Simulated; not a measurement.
A relaxation computed with an electronic-structure code, from input to last step.

```yaml
crystal:
  lattice:
    - [5.203612977, -1.8582991191, 0.00699519]
    - [5.203612977, 1.8582991191, 0.00699519]
    - [-4.2903735488, 0.0, 7.2660440752]
  atoms:
    - { symbol: Ta, position: [0.849717493, 0.849717493, 0.8117123379] }
    - { symbol: Ta, position: [0.150282507, 0.150282507, 0.1882876621] }
    - { symbol: Sb, position: [0.1486807531, 0.1486807531, 0.5349651912] }
    - { symbol: Sb, position: [0.8513192469, 0.8513192469, 0.4650348088] }
    - { symbol: Sb, position: [0.4049907234, 0.4049907234, 0.1117112216] }
    - { symbol: Sb, position: [0.5950092766, 0.5950092766, 0.8882887784] }
basis:
  ecutwfc: 420
kpoints:
  mp_grid: { grid: [10, 10, 6] }
hamiltonian:
  xc: pbesol
scf:
  occupations: { method: gaussian, width: 0.1 }
output:
  forces: true
  stress: true
  eigenvalues: true
relax:
  adjacent_minimum: "off"
  f_tol: 0.01
  max_steps: 30
  cell: { stress_tol: 0.1, fix: [volume] }
```

```bash
dft run input.yaml --threads 2 --pin off --max-ram 5120MiB --backend cpu --events-out ev --progress --plain --runs-dir out
```

Computed with DFT PBEsol, scalar-relativistic, plane waves, PAW.

The volume is held at 1.06 times that of the relaxed cell.

Of 4 frames 3 are shown, positions in Å and forces in eV/Å; the SCF threshold varies from step to step. Steps run on the plane waves of an earlier cell, with a Pulay correction in the pressure. The basis is chosen afresh for the last frame, the zero of the energies, and at times for earlier ones too; energy and pressure step there, also at an unchanged geometry. The mark taken_back stands on steps that the optimiser undid.

```xyz
6
Lattice="5.2036 -1.8583 0.0070 5.2036 1.8583 0.0070 -4.2904 0.0000 7.2660" Properties=species:S:1:pos:R:3:forces:R:3 pbc="T T T" step=1 free_energy_over_end_meV_per_atom=0.65 pressure_GPa=-5.99
Ta    5.3607    0.0000    5.9098    0.0372    0.0000    0.0072
Ta    0.7562    0.0000    1.3702   -0.0372    0.0000   -0.0072
Sb   -0.7478    0.0000    3.8892    0.0990    0.0000    0.0241
Sb    6.8647    0.0000    3.3909   -0.0990    0.0000   -0.0241
Sb    3.7355    0.0000    0.8174    0.1138    0.0000   -0.1184
Sb    2.3813    0.0000    6.4627   -0.1138    0.0000    0.1184
6
Lattice="5.1725 -1.8737 -0.0081 5.1725 1.8737 -0.0081 -4.2858 0.0000 7.2622" Properties=species:S:1:pos:R:3:forces:R:3 pbc="T T T" step=2 free_energy_over_end_meV_per_atom=3.21 pressure_GPa=-4.99 taken_back
Ta    5.3151    0.0000    5.8759   -0.0146    0.0000    0.0392
Ta    0.7442    0.0000    1.3702    0.0146    0.0000   -0.0392
Sb   -0.7364    0.0000    3.8889   -0.2478    0.0000   -0.0577
Sb    6.7957    0.0000    3.3572    0.2478    0.0000    0.0577
Sb    3.7386    0.0000    0.7587   -0.2723    0.0000    0.2509
Sb    2.3207    0.0000    6.4874    0.2723    0.0000   -0.2509
6
Lattice="5.1952 -1.8634 0.0019 5.1952 1.8634 0.0019 -4.2906 0.0000 7.2619" Properties=species:S:1:pos:R:3:forces:R:3 pbc="T T T" step=4 free_energy_over_end_meV_per_atom=0.00 pressure_GPa=-5.69
Ta    5.3498    0.0000    5.8976   -0.0025    0.0000   -0.0008
Ta    0.7500    0.0000    1.3680    0.0025    0.0000    0.0008
Sb   -0.7449    0.0000    3.8882   -0.0011    0.0000   -0.0015
Sb    6.8447    0.0000    3.3775    0.0011    0.0000    0.0015
Sb    3.7360    0.0000    0.7982    0.0028    0.0000   -0.0034
Sb    2.3638    0.0000    6.4674   -0.0028    0.0000    0.0034
```

It took 39 s on 2 threads of AMD EPYC 9R45 96-Core Processor (Zen 5), on a shared host, peak memory 1.2 GiB.

Spin–orbit coupling is left out, which can shift energies with elements as heavy as these.